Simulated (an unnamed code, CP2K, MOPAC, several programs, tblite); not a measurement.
# Cu3SbSe4 from cheap methods to r2SCAN, part 2 of 2

Cu3SbSe4 is computed with 9 methods, up to r2SCAN.

Several programs; a static lattice, no spin polarisation.

## Step 5: PBE/SZV (small basis, CP2K 2026.2)

A small atomic basis brings errors of its own in gap and pressure, and the grid adds noise to the pressure.

The input, run.inp:

```
&GLOBAL
 PROJECT run
 RUN_TYPE ENERGY_FORCE
 PRINT_LEVEL LOW
&END GLOBAL
&FORCE_EVAL
 METHOD QS
 STRESS_TENSOR ANALYTICAL
 &DFT
  BASIS_SET_FILE_NAME BASIS_MOLOPT
  POTENTIAL_FILE_NAME GTH_POTENTIALS
  &QS
   EXTRAPOLATION USE_GUESS
  &END QS
  &MGRID
   CUTOFF 500
   REL_CUTOFF 50
  &END MGRID
  &XC
   &XC_FUNCTIONAL PBE
   &END XC_FUNCTIONAL
  &END XC
  &KPOINTS
   SCHEME MONKHORST-PACK 5 5 5
   SYMMETRY F
   FULL_GRID F
  &END KPOINTS
  &SCF
   ADDED_MOS 14
   EPS_SCF 1e-6
   MAX_SCF 80
   &DIAGONALIZATION
   &END DIAGONALIZATION
   &MIXING
    METHOD BROYDEN_MIXING
    ALPHA 0.3
   &END MIXING
   &SMEAR
    METHOD FERMI_DIRAC
    ELECTRONIC_TEMPERATURE [K] 232
   &END SMEAR
   &PRINT
    &ITERATION_INFO
    &END ITERATION_INFO
   &END PRINT
  &END SCF
  &PRINT
   &BAND_STRUCTURE
    FILE_NAME bands.bs
    ADDED_MOS 6
    &KPOINT_SET
     UNITS B_VECTOR
     SPECIAL_POINT 0.00000000 0.00000000 0.00000000
     NPOINTS 0
    &END KPOINT_SET
    &KPOINT_SET
     UNITS B_VECTOR
     SPECIAL_POINT 0.00000000 0.00000000 0.50000000
     NPOINTS 0
    &END KPOINT_SET
    &KPOINT_SET
     UNITS B_VECTOR
     SPECIAL_POINT 0.25000000 0.25000000 0.25000000
     NPOINTS 0
    &END KPOINT_SET
    &KPOINT_SET
     UNITS B_VECTOR
     SPECIAL_POINT 0.00000000 0.50000000 0.00000000
     NPOINTS 0
    &END KPOINT_SET
    &KPOINT_SET
     UNITS B_VECTOR
     SPECIAL_POINT 0.50000000 0.50000000 -0.50000000
     NPOINTS 0
    &END KPOINT_SET
    &KPOINT_SET
     UNITS B_VECTOR
     SPECIAL_POINT 0.31279619 0.68720381 -0.31279619
     NPOINTS 0
    &END KPOINT_SET
    &KPOINT_SET
     UNITS B_VECTOR
     SPECIAL_POINT -0.31279619 0.31279619 0.31279619
     NPOINTS 0
    &END KPOINT_SET
    &KPOINT_SET
     UNITS B_VECTOR
     SPECIAL_POINT -0.12559237 0.12559237 0.50000000
     NPOINTS 0
    &END KPOINT_SET
    &KPOINT_SET
     UNITS B_VECTOR
     SPECIAL_POINT 0.50000000 0.50000000 -0.12559237
     NPOINTS 0
    &END KPOINT_SET
    &KPOINT_SET
     UNITS B_VECTOR
     SPECIAL_POINT 0.10000000 0.10000000 0.40000000
     NPOINTS 0
    &END KPOINT_SET
    &KPOINT_SET
     UNITS B_VECTOR
     SPECIAL_POINT 0.25000000 0.00000000 0.00000000
     NPOINTS 0
    &END KPOINT_SET
    &KPOINT_SET
     UNITS B_VECTOR
     SPECIAL_POINT 0.00000000 0.25000000 0.00000000
     NPOINTS 0
    &END KPOINT_SET
    &KPOINT_SET
     UNITS B_VECTOR
     SPECIAL_POINT 0.00000000 0.00000000 0.25000000
     NPOINTS 0
    &END KPOINT_SET
    &KPOINT_SET
     UNITS B_VECTOR
     SPECIAL_POINT 0.25000000 0.25000000 0.00000000
     NPOINTS 0
    &END KPOINT_SET
    &KPOINT_SET
     UNITS B_VECTOR
     SPECIAL_POINT 0.25000000 0.00000000 0.25000000
     NPOINTS 0
    &END KPOINT_SET
    &KPOINT_SET
     UNITS B_VECTOR
     SPECIAL_POINT 0.00000000 0.25000000 0.25000000
     NPOINTS 0
    &END KPOINT_SET
   &END BAND_STRUCTURE
  &END PRINT
 &END DFT
 &SUBSYS
  &CELL
   A 6.92270272 0.00000000 0.00000000
   B 2.29300992 6.53191538 0.00000000
   C -4.60785632 -3.26595769 4.00312297
  &END CELL
  &COORD
   SCALED
   Cu 0.50000000 0.50000000 0.00000000
   Cu 0.75000000 0.25000000 0.50000000
   Cu 0.25000000 0.75000000 0.50000000
   Sb 0.00000000 0.00000000 0.00000000
   Se 0.60136732 0.60136732 0.46970875
   Se 0.39863268 0.86834143 0.00000000
   Se 0.13165857 0.13165857 0.53029125
   Se 0.86834143 0.39863268 0.00000000
  &END COORD
  &KIND Cu
   BASIS_SET SZV-MOLOPT-SR-GTH
   POTENTIAL GTH-PBE
  &END KIND
  &KIND Sb
   BASIS_SET SZV-MOLOPT-SR-GTH
   POTENTIAL GTH-PBE
  &END KIND
  &KIND Se
   BASIS_SET SZV-MOLOPT-SR-GTH
   POTENTIAL GTH-PBE
  &END KIND
 &END SUBSYS
 &PRINT
  &STRESS_TENSOR
  &END STRESS_TENSOR
  &FORCES
  &END FORCES
 &END PRINT
&END FORCE_EVAL
```

Command:

```
$ cp2k.psmp -i run.inp
```

What it wrote, cut to the lines that bear on the results:

```text
[...]
 CP2K| version string:                                       CP2K version 2026.2
[...]
                             - Atoms:                                          8
[...]
                             - Spherical basis functions:                     47
[...]
 Number of electrons:                                                         62
[...]
     1 NoMix/Diag. 0.30E+00     0.63265353      -187.5689783955 -1.88E+02
[...]
    15 Broy./Diag. 0.30E+00     0.00000019      -187.5329085299  5.07E-07
  *** SCF run converged in    15 steps ***
[...]
  Overlap energy of the core charge distribution:               0.00000012464389
  Self energy of the core charge distribution:               -284.81178293978093
  Core Hamiltonian energy:                                     86.73984119067693
  Hartree energy:                                              43.71982978696524
  Exchange-correlation energy:                                -33.18063826806015
  Electronic entropic energy:                                  -0.00015842456485
  Fermi energy:                                                 0.17266330128934
  Total energy:                                              -187.53290852987897
  Total energy (extrapolated to T->0):                       -187.53282931759654
[...]
 ENERGY| Total FORCE_EVAL ( QS ) energy [hartree]           -187.532904771432982
 FORCES| Atomic forces [hartree/bohr]
 FORCES|   Atom     x               y               z               |f|
 FORCES|      1 -2.89065737E-07 -2.20975984E-06  8.65442148E-07   2.39072953E-06
 FORCES|      2  2.05868576E-06 -1.16419524E-07 -1.02694179E-06   2.30355160E-06
 FORCES|      3  1.33064037E-06  1.15991920E-06  1.71797782E-06   2.46322231E-06
 FORCES|      4  8.60840092E-08 -9.18341850E-08 -5.05516336E-07   5.20951764E-07
 FORCES|      5 -6.88671024E-03 -4.88039167E-03 -1.52967225E-02   1.74709679E-02
 FORCES|      6  1.57298728E-02 -7.59856547E-03 -5.07404479E-07   1.74690324E-02
 FORCES|      7 -6.88688040E-03 -4.88045279E-03  1.52964094E-02   1.74707779E-02
 FORCES|      8 -1.95951030E-03  1.73606384E-02 -2.61900922E-07   1.74708742E-02
 FORCES| Sum    -4.18332660E-08 -2.96424751E-08 -3.15187218E-08
 FORCES| Total atomic force                                       6.01841200E-08
[...]
```

No gap; pressure 10.6 GPa.

Further single points at scaled volumes (the reference cell, shape and fractional coordinates held; logs not shown):

| volume (Å³/atom) | energy (meV/atom, from the lowest) |
| --- | --- |
| 19.91 | 398.4 |
| 21.27 | 215.9 |
| 22.63 | 99.1 |
| 23.98 | 31.1 |
| 25.34 | 0.0 |

The lowest point lies at the end of the range, so no fit is made.

## Step 6: coarse PBE (low cutoff and mesh, the unnamed code)

The input, input.yaml:

```yaml
crystal:
  lattice:
    - [-2.8306353949, 2.8306353949, 5.6479039926]
    - [2.8306353949, -2.8306353949, 5.6479039926]
    - [2.8306353949, 2.8306353949, -5.6479039926]
  atoms:
    - { symbol: Cu, position: [0.5, 0.5, 0.0] }
    - { symbol: Cu, position: [0.75, 0.25, 0.5] }
    - { symbol: Cu, position: [0.25, 0.75, 0.5] }
    - { symbol: Sb, position: [0.0, 0.0, 0.0] }
    - { symbol: Se, position: [0.6013673228, 0.6013673228, 0.4697087525] }
    - { symbol: Se, position: [0.3986326772, 0.8683414297, 0.0] }
    - { symbol: Se, position: [0.1316585703, 0.1316585703, 0.5302912475] }
    - { symbol: Se, position: [0.8683414297, 0.3986326772, 0.0] }
kpoints:
  mp_grid: { grid: [2, 2, 2] }
  band_path:
    path:
      - [0.0, 0.0, 0.0]
      - [0.0, 0.0, 0.5]
      - [0.25, 0.25, 0.25]
      - [0.0, 0.5, 0.0]
      - [0.5, 0.5, -0.5]
      - [0.3127961854, 0.6872038146, -0.3127961854]
      - [-0.3127961854, 0.3127961854, 0.3127961854]
      - [-0.1255923708, 0.1255923708, 0.5]
      - [0.5, 0.5, -0.1255923708]
      - [0.1, 0.1, 0.4]
    npoints: 1
hamiltonian:
  xc: pbe
scf:
  occupations: { method: fermi_dirac, width: 0.02 }
  n_extra_bands: 6
output:
  forces: true
  stress: true
  eigenvalues: true
basis:
  ecutwfc: 260
```

Command:

```
$ dft run input.yaml --threads 2 --pin off --max-ram 3686MiB --backend cpu --events-out ev --progress --plain --runs-dir out
```

What it wrote, cut to the lines that bear on the results:

```text
Warning: basis.ecutwfc = 260 eV is below the records' recommended 420 eV, and the density's cutoff is lower with it unless basis.ecutrho_ratio is high enough to keep the records' density cutoff: compare with a run at a higher cutoff
Warning: RAYON_NUM_THREADS=2 ignored (pool sized by the plan → 2); use --threads N
scf.n_extra_bands = 6 over 68 filled bands (N_el = 136.0): the run solves 74 bands
[...]
Pseudopotentials: kind: paw
Pseudopotential: Cu, paw, valence charge 19, recommended cutoff 420 eV (normal), Cu.paw
Pseudopotential: Sb, paw, valence charge 15, recommended cutoff 420 eV (normal), Sb.paw
Pseudopotential: Se, paw, valence charge 16, recommended cutoff 420 eV (normal), Se.paw
Functional definition: PBE
[...]
Crystal: 8 atoms, lattice volume = 181.015 Å³
Basis set: ecut = 260 eV, 1727 PW (Γ), exchange–correlation on 80×80×80 points (8 copies of the dense FFT grid, shifted against one another)
Bands: 74, of which v1, the nominal top of the filled ones, is band 68 counted from 1 (67 counted from 0)
[...]
SCF iter  10: F=-48231.256489 eV  HF=-48231.256489 eV  |F-HF|=2.81e-8  |Δ(HF+E_count)|=   8.63e-7  Δρ=6.01e-6  dr2=7.69e-8  ethr=7.35e-11  ⟨swp⟩=7.8  Hψ=1170  notcnv=0
[...]
NSCF: frozen V_eff on 10 k-points
SCF converged after 10 iterations
Free energy (F): -48231.256489 eV
[...]
E sigma→0 (E₀):  -48231.256487 eV
Entropy (-TS):   -0.000006 eV (-0.001 meV/atom)
Fermi energy:    8.977977 eV
[...]
--- Forces (eV/Å), atoms counted from 1 ---
  atom   1  Cu    -0.00000000     0.00000000    -0.00000000
  atom   2  Cu     0.00000000     0.00000000    -0.00000000
  atom   3  Cu    -0.00000000     0.00000000     0.00000000
  atom   4  Sb    -0.00000000     0.00000000     0.00000000
  atom   5  Se    -0.36578469    -0.36578469    -0.11208700
  atom   6  Se    -0.36578469     0.36578469     0.11208700
  atom   7  Se     0.36578469     0.36578469    -0.11208700
  atom   8  Se     0.36578469    -0.36578469     0.11208700
[...]
--- Stress (GPa, compression-positive) ---
        2.985304      -0.000000       0.000000
       -0.000000       2.985304      -0.000000
        0.000000      -0.000000       2.682108
  P = ⅓ Tr σ = 2.8842 GPa (28.842 kbar)
--- Band table (eV) ---
[...]
```

Run time: 4.4 s. Hardware: 2 threads of Arm Neoverse V2, shared host; peak memory 0.41 GiB.

No gap; pressure 2.9 GPa.

Further single points at scaled volumes (the reference cell, shape and fractional coordinates held; logs not shown):

| volume (Å³/atom) | energy (meV/atom, from the lowest) |
| --- | --- |
| 20.82 | 88.1 |
| 21.72 | 72.5 |
| 22.63 | 38.5 |
| 23.53 | 0.0 |
| 24.44 | 31.0 |
| 25.34 | 43.1 |

No fit is made from these points.

## Step 7: PBE (plane waves, the unnamed code)

Changes to input.yaml since step 6:

```diff
@@ -15,3 +15,3 @@
 kpoints:
-  mp_grid: { grid: [2, 2, 2] }
+  mp_grid: { grid: [6, 6, 6] }
   band_path:
@@ -38,3 +38 @@
   eigenvalues: true
-basis:
-  ecutwfc: 260
```

Command:

```
$ dft run input.yaml --threads 2 --pin off --max-ram 3686MiB --backend cpu --events-out ev --progress --plain --runs-dir out
```

What it wrote, cut to the lines that bear on the results:

```text
Warning: RAYON_NUM_THREADS=2 ignored (pool sized by the plan → 2); use --threads N
scf.n_extra_bands = 6 over 68 filled bands (N_el = 136.0): the run solves 74 bands
[...]
[... 5 set-up lines as earlier in the session ...]
[...]
Crystal: 8 atoms, lattice volume = 181.015 Å³
Basis set: ecut = 420 eV, 3555 PW (Γ), exchange–correlation on 96×96×96 points (8 copies of the dense FFT grid, shifted against one another)
Bands: 74, of which v1, the nominal top of the filled ones, is band 68 counted from 1 (67 counted from 0)
Symmetry: 8 space group operations
Space group: I-42m (ITA 121), of the structure as read, at distance tolerance 5.7e-5 Å
[...]
NSCF: frozen V_eff on 10 k-points
SCF converged after 7 iterations
Free energy (F): -48237.720331 eV
[...]
E sigma→0 (E₀):  -48237.717950 eV
Entropy (-TS):   -0.004761 eV (-0.595 meV/atom)
Fermi energy:    9.158001 eV
[...]
--- Forces (eV/Å), atoms counted from 1 ---
  atom   1  Cu    -0.00000000    -0.00000000     0.00000000
  atom   2  Cu    -0.00000000    -0.00000000     0.00000000
  atom   3  Cu     0.00000000     0.00000000     0.00000000
  atom   4  Sb    -0.00000000    -0.00000000     0.00000000
  atom   5  Se    -0.11462875    -0.11462875    -0.10396734
  atom   6  Se    -0.11462875     0.11462875     0.10396734
  atom   7  Se     0.11462875     0.11462875    -0.10396734
  atom   8  Se     0.11462875    -0.11462875     0.10396734
[...]
--- Stress (GPa, compression-positive) ---
        2.254576       0.000000       0.000000
       -0.000000       2.254576      -0.000000
        0.000000      -0.000000       2.128576
  P = ⅓ Tr σ = 2.2126 GPa (22.126 kbar)
--- Band table (eV; the first three rows and the last of 30) ---
[...]
```

It took 30 s on 2 threads of Arm Neoverse V2, shared host; peak memory 0.67 GiB.

No gap; pressure 2.2 GPa.

An earlier relaxation at this level, not shown, gives 23.41 Å³ an atom.

Further single points at scaled volumes (its own cell, shape and fractional coordinates held; logs not shown):

| volume (Å³/atom) | energy (meV/atom, from the lowest) |
| --- | --- |
| 22.00 | 17.3 |
| 22.71 | 4.1 |
| 23.41 | 0.0 |
| 24.11 | 3.7 |
| 24.81 | 14.0 |

A third-order Birch-Murnaghan fit gives V₀ = 23.41 Å³ an atom and B₀ = 59 GPa, with shape and fractional coordinates held.

## Step 8: r2SCAN (plane waves, the unnamed code)

Changes to input.yaml since step 7:

```diff
@@ -30,3 +30,3 @@
 hamiltonian:
-  xc: pbe
+  xc: r2scan
 scf:
```

Command:

```
$ dft run input.yaml --threads 2 --pin off --max-ram 3686MiB --backend cpu --events-out ev --progress --plain --runs-dir out
```

What it wrote, cut to the lines that bear on the results:

```text
Warning: RAYON_NUM_THREADS=2 ignored (pool sized by the plan → 2); use --threads N
scf.n_extra_bands = 6 over 68 filled bands (N_el = 136.0): the run solves 74 bands
[...]
[... 1 set-up line as earlier in the session ...]
Pseudopotential: Cu, paw, valence charge 19, recommended cutoff 500 eV (meta_gga), Cu.paw
Pseudopotential: Sb, paw, valence charge 15, recommended cutoff 500 eV (meta_gga), Sb.paw
Pseudopotential: Se, paw, valence charge 16, recommended cutoff 500 eV (meta_gga), Se.paw
Functional definition: r2SCAN
[...]
Crystal: 8 atoms, lattice volume = 181.015 Å³
Basis set: ecut = 500 eV, 4589 PW (Γ), exchange–correlation on 216×216×216 points (64 copies of the dense FFT grid, shifted against one another)
Bands: 74, of which v1, the nominal top of the filled ones, is band 68 counted from 1 (67 counted from 0)
[... 1 set-up line as earlier in the session ...]
[...]
NSCF: frozen V_eff on 10 k-points
SCF converged after 9 iterations
Free energy (F): -48307.206792 eV
[...]
E sigma→0 (E₀):  -48307.205440 eV
Entropy (-TS):   -0.002704 eV (-0.338 meV/atom)
Fermi energy:    9.035078 eV
[...]
--- Forces (eV/Å), atoms counted from 1 ---
  atom   1  Cu    -0.00000000    -0.00000000    -0.00000000
  atom   2  Cu    -0.00000000     0.00000000    -0.00000000
  atom   3  Cu     0.00000000    -0.00000000    -0.00000000
  atom   4  Sb    -0.00000000     0.00000000    -0.00000000
  atom   5  Se    -0.00068833    -0.00068833     0.00072340
  atom   6  Se    -0.00068833     0.00068833    -0.00072340
  atom   7  Se     0.00068833     0.00068833     0.00072340
  atom   8  Se     0.00068833    -0.00068833    -0.00072340
[...]
--- Stress (GPa, compression-positive) ---
       -0.016238      -0.000000       0.000000
       -0.000000      -0.016238       0.000000
        0.000000       0.000000      -0.013653
  P = ⅓ Tr σ = -0.0154 GPa (-0.154 kbar)
--- Band table (eV; the first three rows and the last of 30) ---
[...]
```

It took 67 s on 2 threads of Arm Neoverse V2, shared host; peak memory 1.2 GiB.

No gap; pressure 0.0 GPa.

An earlier relaxation at this level, not shown, gives 22.63 Å³ an atom.

Further single points at scaled volumes (its own cell, shape and fractional coordinates held; logs not shown):

| volume (Å³/atom) | energy (meV/atom, from the lowest) |
| --- | --- |
| 21.27 | 18.8 |
| 21.95 | 4.4 |
| 22.63 | 0.0 |
| 23.31 | 4.0 |
| 23.98 | 15.1 |

A third-order Birch-Murnaghan fit gives V₀ = 22.62 Å³ an atom and B₀ = 66 GPa, with shape and fractional coordinates held.

## Step 9: All methods side by side

Run the same way but not shown above: GFN2-xTB (tblite), PBE/DZVP.

Gap and time are those of the single point on the reference cell; the volume comes from each method's relaxation, or else from its energy curve; the modulus is at fixed shape. Times are rough (shared host).

| method | kind | gap (eV) | volume (Å³/atom) | B₀ (GPa) | atoms computed | CPU time |
| --- | --- | --- | --- | --- | --- | --- |
| PM6 | semi-empirical | – | – | – | 64 | – |
| PM7 | semi-empirical | – | – | – | 64 | – |
| GFN1-xTB (tblite) | tight binding | 0.32 | 22.69 | 74 | 64 | – |
| GFN2-xTB (tblite) | tight binding | 0.38 | 24.44 | 44 | 64 | – |
| PBE/DZVP | small basis | 0.00 | 23.95 | 57 | 8 | – |
| PBE/SZV | small basis | 0.00 | – | – | 8 | – |
| coarse PBE | low cutoff and mesh | 0.00 | – | – | 8 | 8.5 s |
| PBE | plane waves | 0.00 | 23.41 | 59 | 8 | 60 s |
| r2SCAN | plane waves | 0.00 | 22.63 | 66 | 8 | 2.2 min |

## Step 10: What came out

What follows sums up all 2 parts.

| quantity | value |
| --- | --- |
| r2SCAN | no gap, 22.63 Å³/atom, B₀ 66 GPa |
| gap: nearest and farthest of the other methods | PBE/DZVP, PBE/SZV, coarse PBE (about 0.00 eV off); GFN2-xTB (tblite) (+0.38 eV) |
| volume: nearest and farthest of the other methods | GFN1-xTB (tblite) (+0.3 %), GFN2-xTB (tblite) (+8.0 %) |
| bulk modulus: nearest and farthest of the other methods | GFN1-xTB (tblite), PBE/DZVP (about 12 % off); GFN2-xTB (tblite) (-34 %) |

What this shows: For the gap (full PBE left aside), PBE/DZVP, PBE/SZV, coarse PBE tie for nearest to r2SCAN; GFN2-xTB (tblite) is farthest. For the volume, of the 3 methods compared (full PBE left aside), GFN1-xTB (tblite) comes nearest to r2SCAN and GFN2-xTB (tblite) is farthest. For the bulk modulus (full PBE left aside), GFN1-xTB (tblite), PBE/DZVP tie for nearest to r2SCAN; GFN2-xTB (tblite) is farthest. A minimal basis or a coarse cutoff and mesh shifts results by its own error, so closeness to r2SCAN can be chance. Cluster runs see only the k-points that fold onto the zone centre, so their gaps can miss the band edges. PM7, PM6 ended in an unphysical state and are left out of the comparison. No volume is given for PBE/SZV, coarse PBE, which can hide a larger miss. Overlaps count as a gap of zero in the misses; they are PBE/DZVP -0.51, PBE/SZV -0.56, coarse PBE -0.43, PBE -0.51, r2SCAN -0.43 eV. GFN1-xTB (tblite), GFN2-xTB (tblite) disagree with r2SCAN even on whether there is a gap. Semilocal functionals can close a small real gap, so r2SCAN's «no gap» may be its own error. r2SCAN is a yardstick, not the truth. Spin-orbit coupling is left out throughout.
